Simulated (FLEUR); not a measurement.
LiH: equation of state with PBEsol

LiH:

```
CELL_PARAMETERS angstrom
0.00000 2.03675 2.03675
2.03675 0.00000 2.03675
2.03675 2.03675 0.00000
ATOMIC_POSITIONS crystal
Li 0.00000 0.00000 0.00000
H 0.50000 0.50000 0.50000
```

```yaml
Program: FLEUR MaX-R8.1 (later development tree)
Task: equation of state
Functional: PBEsol
Potentials_or_basis: all-electron
Basis: FLAPW
Kmax: 4.1 1/bohr
k_mesh: 11 × 11 × 11
Occupations: fermi-dirac, width 0.05 eV
Spin: no spin polarisation
```

```yaml
Equilibrium_volume: "7.87 Å³/atom (rough: see the caveat)"
Bulk_modulus: 37 GPa (rough)
```

Energy against volume, from the lowest point:
| volume (Å³/atom) | energy (meV/atom) |
| --- | --- |
| 7.942 | 0.00 |
| 8.111 | 0.73 |
| 8.280 | 2.20 |
| 8.449 | 4.34 |
| 8.618 | 7.10 |
| 8.787 | 10.41 |
| 8.956 | 14.25 |

Caveat: the minimum lies near or beyond the end of the volumes run.
